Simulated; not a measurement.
## Field gradients of SrWO4 from run to run

Cell of run 1: an entry of the Crystallography Open Database (COD; perhaps a calculated or model structure) (listed for 0.2 GPa).

```cif
data_SrWO4
_symmetry_space_group_name_H-M 'I4_1/a:1'
_symmetry_Int_Tables_number 88
_cell_length_a 5.3910
_cell_length_b 5.3910
_cell_length_c 11.8930
_cell_angle_alpha 90.000
_cell_angle_beta 90.000
_cell_angle_gamma 90.000
loop_
_atom_site_label
_atom_site_type_symbol
_atom_site_symmetry_multiplicity
_atom_site_Wyckoff_symbol
_atom_site_fract_x
_atom_site_fract_y
_atom_site_fract_z
Sr Sr 4 a 0.0000 0.5000 0.2500
W W 4 b 0.5000 0.0000 0.2500
O O 16 f 0.7497 0.8425 0.1671
```

One atom of each set is listed; the run and its k-mesh use a cell of 12 atoms with edges of 7.06, 7.06, 7.06 Å.

Relaxed positions (PBE, cell held):

Sr (0.0000, 0.5000, 0.2500)
W (0.5000, 0.0000, 0.2500)
O (0.7370, 0.8560, 0.1666)

All runs are DFT with the program (plane waves and PAW, scalar-relativistic unless spin–orbit coupling is named, Γ-centred meshes, Fermi–Dirac smearing where given) in this cell.

Run 1: PBE, atoms as given; 420 eV, 5×5×5 k-points, smearing 0.02 eV.
Run 2: PBE, atoms relaxed; 420 eV, 5×5×5 k-points, smearing 0.02 eV.
Run 3: r2SCAN, at the relaxed atoms; 500 eV, 5×5×5 k-points, smearing 0.02 eV.

Question: What does each run give, and what moves the gradients most?

Answer: 

| run | Sr V_zz (η) | W V_zz (η) | O V_zz (η) |
| --- | --- | --- | --- |
| 1 | -1.91 (0.00) | 19.89 (0.00) | 3.16 (0.39) |
| 2 | -3.04 (0.00) | 11.83 (0.00) | 2.06 (0.46) |
| 3 | -3.15 (0.00) | 11.90 (0.00) | 2.28 (0.43) |

V_zz in 10²¹ V/m². Against run 1, the gradient tensors on these sites move by at most 8.05 in run 2 (W), 7.98 in run 3 (W). Taken one at a time, the positions of the atoms (as given or relaxed) move the tensors on these sites by up to 8.05 (largest principal value of the change, on W), the functional (r2SCAN with its higher cutoff) by 0.22 (O).

Without spin–orbit coupling the gradients at and beside W can be off by some per cent, at some sites by more. The database entry as given showed forces above 3 eV/Å or a pressure above 30 GPa, though relaxing it moves no atom far. In runs 1, 3 the atoms aren't at the calculated equilibrium (largest force 3.1, 0.50 eV/Å). The cell isn't the equilibrium one in run 1 (calculated pressure -7 GPa), and the entry's cell may itself be off.

Time and hardware: 3 timed runs behind this (inputs of 12 atoms) took 20 to 52 s of wall time each, on one thread of Arm Neoverse V2. Launch command: `dft run input.yaml --threads 1 --pin off --max-ram 2560MiB --backend cpu --events-out ev --progress --plain --runs-dir out`. The hosts were shared, so the times are rough. The program was a development build.
